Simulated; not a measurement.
ErS: band structure with PBE

The system is ErS.

```
Er S
1.0
     0.00000    2.72100    2.72100
     2.72100    0.00000    2.72100
     2.72100    2.72100    0.00000
Er S
1 1
Direct
  0.00000 0.00000 0.00000
  0.50000 0.50000 0.50000
```

```json
{
  "Program": "unnamed code",
  "Task": "band structure",
  "Functional": "PBE",
  "Potentials or basis": "built-in PAW",
  "Cutoff": "420 eV (not typed: the program's choice for these potentials)",
  "k mesh": "6 × 6 × 6",
  "Occupations": "fermi-dirac, width 0.05 eV",
  "Spin": "collinear spin, ferromagnetic start",
  "Starting moments": "[3.0, 0.0] μB",
  "Path": "[[\"G\", \"X\", \"W\", \"K\", \"G\", \"L\", \"U\", \"W\", \"L\", \"K\"], [\"U\", \"X\"]]",
  "Points for each segment of the path": "14"
}
```

The pressure is 6.0 GPa. The band gap on the k mesh is none (metal or under the smearing width), the net moment is 2.32 μB per cell and the absolute moment is 2.49 μB per cell. The site moments are Er +2.40; S -0.01 μB.

Levels at the corners of the path, in eV from the Fermi level:
Spin up:
```tsv
point	band 11	band 12	band 13	band 14	band 15	band 16	band 17	band 18	band 19	band 20
Γ	-2.31	-2.03	-1.66	-1.66	-1.46	0.82	0.82	0.82	1.74	1.79
X	-2.58	-2.10	-2.08	-1.93	-1.75	-1.55	3.23	3.32	5.65	5.65
W	-2.81	-2.12	-2.10	-2.08	-2.00	1.95	1.96	3.53	5.02	5.69
K	-2.80	-2.12	-2.09	-2.09	-1.94	0.38	4.32	4.35	4.75	5.08
Γ	-2.31	-2.03	-1.66	-1.66	-1.46	0.82	0.82	0.82	1.74	1.79
L	-2.80	-2.15	-2.12	-2.08	-2.04	2.96	3.99	4.35	4.35	6.85
U	-2.75	-2.11	-2.10	-2.08	-2.01	0.40	4.32	4.35	4.75	5.08
W	-2.81	-2.12	-2.10	-2.08	-2.00	1.95	1.96	3.53	5.02	5.69
L	-2.80	-2.15	-2.12	-2.08	-2.04	2.96	3.99	4.35	4.35	6.85
K	-2.80	-2.12	-2.09	-2.09	-1.94	0.38	4.32	4.35	4.75	5.08
U	-2.75	-2.11	-2.10	-2.08	-2.01	0.40	4.32	4.35	4.75	5.08
X	-2.58	-2.10	-2.08	-1.93	-1.75	-1.55	3.23	3.32	5.65	5.65
```
Spin down:
```tsv
point	band 11	band 12	band 13	band 14	band 15	band 16
Γ	-0.76	-0.62	0.18	0.47	0.47	0.87
X	-0.91	-0.86	-0.66	0.10	0.18	0.30
W	-0.92	-0.85	0.02	0.09	0.16	2.08
K	-0.93	-0.80	-0.21	0.09	0.17	0.77
Γ	-0.76	-0.62	0.18	0.47	0.47	0.87
L	-0.91	-0.87	-0.05	0.12	0.17	3.05
U	-0.91	-0.87	0.05	0.12	0.17	0.57
W	-0.92	-0.85	0.02	0.09	0.16	2.08
L	-0.91	-0.87	-0.05	0.12	0.17	3.05
K	-0.93	-0.80	-0.21	0.09	0.17	0.77
U	-0.91	-0.87	0.05	0.12	0.17	0.57
X	-0.91	-0.86	-0.66	0.10	0.18	0.30
```

Wall time 10 s on 2 threads of Intel(R) Xeon(R) Platinum 8488C (Sapphire Rapids), on a shared host, peak memory 0.42 GiB.

Caveat: the magnetic or orbital state may not be the lowest; spin-orbit coupling is left out, which moves the levels of the heavy elements; without U or exact exchange the f levels are misplaced, which can close gaps and shift moments and volumes. The state reached can hang on the start; a lower one may exist.
